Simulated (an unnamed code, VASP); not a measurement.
One calculation of TiH, two programs

INCAR

```
SYSTEM = TiH
PREC = Accurate ; ENCUT = 520
EDIFF = 1E-7 ; ISMEAR = -1
SIGMA = 0.05 ; LREAL = .False.
LASPH = .True. ; NELM = 100
ALGO = Normal ; ISIF = 2
LWAVE = .False. ; LCHARG = .False.
GGA = PE ; NBANDS = 21
```

File KPOINTS:

```
Automatic mesh
0
Gamma
  9 9 6
  0 0 0
```

POSCAR

```
TiH
1.0
    2.9474928546      0.0000000000      0.0000000000
    0.0000000000      2.9474928546      0.0000000000
    0.0000000000      0.0000000000      4.5681404800
Ti H
2 2
Direct
   -0.0047560000      0.4996170000     -0.0026870000
    0.4868990000      0.0132530000      0.4869720000
    0.0060410000     -0.0016610000      0.7625500000
   -0.0208750000     -0.0066420000      0.2492860000
```

Contents of input.yaml:

```yaml
crystal:
  lattice:
    - [2.9474928546, 0.0, 0.0]
    - [0.0, 2.9474928546, 0.0]
    - [0.0, 0.0, 4.56814048]
  atoms:
    - { symbol: Ti, position: [-0.004756, 0.499617, -0.002687] }
    - { symbol: Ti, position: [0.486899, 0.013253, 0.486972] }
    - { symbol: H, position: [0.006041, -0.001661, 0.76255] }
    - { symbol: H, position: [-0.020875, -0.006642, 0.249286] }
hamiltonian:
  xc: pbe
  pseudopotentials: { kind: paw }
kpoints:
  mp_grid: { grid: [9, 9, 6] }
scf:
  occupations: { method: fermi_dirac, width: 0.05 }
output:
  forces: true
  stress: true
  eigenvalues: true
  write_density: true
  write_potential: true
  elf: true
  volumetric_format: npy
```

Change from the starting cell: atoms moved at random, drawn with an rms of 0.05 Å.

Alike in both runs: task single point; functional PBE; k mesh 9 × 9 × 6; occupations fermi-dirac, width 0.05 eV; no spin polarisation.

|  | VASP | unnamed code |
| --- | --- | --- |
| version | VASP 6.6.1 | unnamed code |
| potentials or method | VASP PAW PBE potentials, release 64 (Ti_sv, H) | unnamed-code PAW |
| plane-wave cutoff (eV) | 520 | 420 |
| valence electrons in the cell | 26 | 26 |

|  | VASP | unnamed code | unnamed code less VASP |
| --- | --- | --- | --- |
| gap on the k mesh at the Fermi level (eV) | none | none | - |
| pressure (GPa) | 1.4 | 1.5 | +0.07 |
| largest component of the traceless stress (GPa) | 1.51 | 1.50 | -0.013 |
| rms of the force components (eV/Å) | 0.275 | 0.274 | -0.0008 |

Atom by atom the forces differ by 0.001 eV/Å (rms over components). A gap of «none» marks a metal or a gap that the smearing closes.

How long it took:

- unnamed code: 6.4 s of wall time on 2 threads of an Intel Xeon Platinum 8375C (Ice Lake), started by `dft run input.yaml --threads 2 --pin off --max-ram 5120MiB --backend cpu --events-out ev --progress --plain --runs-dir out`.

Each run was timed once on a shared host, so it is rough. A run may also have computed things that aren't shown. The unnamed code was a development build.
